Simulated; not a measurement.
**LaHg under changes of volume**

One of the cells (28.846 Å³/atom); the others are scaled copies at fixed shape and fractional positions:

```
Hg La
1.0
     3.86400    0.00000    0.00000
     0.00000    3.86400    0.00000
     0.00000    0.00000    3.86400
Hg La
1 1
Cartesian
  0.0000 0.0000 0.0000
  1.9320 1.9320 1.9320
```

| Item | Value |
| --- | --- |
| Program | unnamed code |
| Functional | PBE |
| Potentials or basis | built-in PAW |
| Cutoff | 420 eV (not typed: the program's choice for these potentials) |
| k mesh | 7 × 7 × 7 |
| Occupations | fermi-dirac, width 0.05 eV |
| Spin | no spin polarisation |

```tsv
volume (Å³/atom)	energy over the lowest point (meV/atom)	pressure (GPa)
27.115	?	?
27.692	32.49	4.9
28.269	17.65	3.5
28.846	7.58	2.2
29.423	1.83	1.1
30.000	0.00	0.0
30.576	1.67	-0.9
```

**Question.** What does the run at 27.115 Å³/atom give?

**Answer.** Energy over the lowest point 52.66 meV/atom; pressure 6.4 GPa.

Worked out: A Birch-Murnaghan fit of order 3 (a polynomial in V^(-2/3)) to the other rows has its minimum at 30.00 Å³/atom with B0 = V·E''(V) = 51 GPa and B' = 4.2. It gives 52.64 meV/atom at 27.115 Å³/atom, against the run's 52.66, and -dE/dV = 6.4 GPa, against 6.4.

Energies are extrapolated to zero smearing.

Run times: 7 timed runs behind this (PBE single point; inputs of 2 atoms) needed 0.96 to 1.3 s of wall time each (median 0.98 s), on 2 threads of Arm Neoverse V1. Launch command: `dft run input.yaml --threads 2 --pin off --max-ram 5120MiB --backend cpu --events-out ev --progress --plain --runs-dir out`. The hosts were shared with other jobs. The program was a development build.
